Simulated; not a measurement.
**FeClO**

The computed numbers are results of PBE with spin–orbit coupling (two-component spinors) in a plane-wave PAW code at 420 eV, Γ-centred 8×8×4 mesh, 0.05 eV Gaussian smearing; PAW files: the program's generated set soft_2.

```
CELL_PARAMETERS angstrom
3.30547 0.00000 0.00000
0.00000 3.78494 0.00000
0.00000 0.00000 8.74235
ATOMIC_POSITIONS crystal
Fe 0.50000 0.00000 0.10379
Fe 0.00000 0.50000 0.89621
Cl 0.00000 0.00000 0.29836
Cl 0.50000 0.50000 0.70164
O 0.00000 0.00000 0.94591
O 0.50000 0.50000 0.05409
```

The chain of runs began from a cell as deposited in COD, expanded in volume. The relaxation kept the space group but changed the cell's proportions, one axis by 9 % at equal volume, so the results may not describe the measured structure. The database's entry of this formula in the relaxed cell's space group, Pmmn, has axes of 3.302 × 3.780 × 7.917 Å and 16.47 Å³/atom (1970), the relaxed one 3.305 × 3.785 × 8.742 Å and 18.23.

Magnetic state: ferromagnetic, site spin moments Fe 3.54; Cl 0.27; O 0.75 μB, along [001] (Cartesian), which lowers the symmetry.

The run above is the reference. The same cell was run again with other input settings; several of them aren't fit for production, so the rows show the settings' effect and aren't properties of the material.

```tsv
keys changed	outcome	ΔE (meV/atom)	P (GPa)	gap on the mesh (eV)	cell moment (μB)	largest force component (eV/Å)	SCF iterations	rough core-seconds	new warnings
none (reference)	converged	0.0	0.0	metal	8.69	0.009	–	–	–
accuracy: "low"	converged	0.0	0.0	metal	8.69	0.009	23	300	–
```

ΔE is the energy with the smearing extrapolated to zero. It is left out where the change alters the Hamiltonian or the spin treatment. The varied runs start from atomic densities (corrected by the program's trained start where that serves), with the default search for lower states unless a row changes it, while the reference went on from a saved state, so a magnet may end in another state whatever the setting.

Problem. What happens with these changes: hamiltonian.dispersion: "d4"; basis.ecutwfc: 420 → "300 eV"?

Solution. outcome converged, P (GPa) -1.5, gap on the mesh (eV) metal, cell moment (μB) 8.75, largest force component (eV/Å) 0.076, SCF iterations 18, rough core-seconds 250, new warnings cutoff below recommended.

The pair part of a dispersion correction pulls inward (a three-body part mostly pushes out), and in metals and ionic crystals with large ions it often overbinds.

2 further runs (cut off, refused for memory, with changed atoms or starts, or in doubt) are left out.

Of the reference: Site moments are of spin, integrated over Gaussian weights of 0.5 Å, which gives about a tenth less on f atoms than spheres do. The structure is built of weakly bound layers, and this functional has no dispersion term, so their spacing and all that hangs on it (volume, the soft elastic constants, low modes, dielectric constants) are poorly given. Compounds of this kind are often insulators, Mott or charge-transfer ones with an open 3d shell, so the metal found may come from the functional, which lacks a U or exact exchange, or from the structure. Only parallel moments were tried, so the real magnetic order may be another.

Hardware for the timed runs behind this: 4 threads of Arm Neoverse V2. The hosts were shared, and the program was a development build.
